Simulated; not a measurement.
## CuPd: the effect of functional

Crystal: CuPd.

```xyz
2
Lattice="1.3635 0.7872 4.2469 -1.3635 0.7872 4.2469 0.0000 -1.5745 4.2469" Properties=species:S:1:pos:R:3 pbc="T T T"
Pd    0.0000    0.0000    6.3703
Cu    0.0000    0.0000    0.0000
```

The cell comes from a database or a generator and needn't be the stable form of this composition.

The cell isn't the ideal one: volume scaled by 1.02.

Alike in all runs:

```yaml
Program: an electronic-structure code
Task: single point
Potentials_or_basis: built-in PAW
k_mesh: 11 × 11 × 11
Occupations: fermi-dirac, width 0.05 eV
Spin: no spin polarisation
```

```tsv
functional	cutoff	pressure (GPa)
LDA	420 eV (not typed: the program's choice for these potentials)	-12.7
PBEsol	420 eV (not typed: the program's choice for these potentials)	?
r2SCAN	500 eV (not typed: the program's choice for these potentials)	-3.8
```

Task: What does the run with functional PBEsol give?

Result: Pressure -7.1 GPa.

Caveats: the PAW data sets come from PBE, with cores solved anew for the run's functional, which leaves a small shift of forces and pressure.

Runs at the PBE level aren't shown here.

Wall-clock times with 2 atoms in the input: PBEsol single point, 6.2 s; LDA single point, 7.5 s; r2SCAN single point, 14 s. They ran on one thread of Intel Xeon at 2.3 GHz. The times give a sense of scale, and aren't a controlled comparison. The hosts were shared with other jobs. The program was a development build.
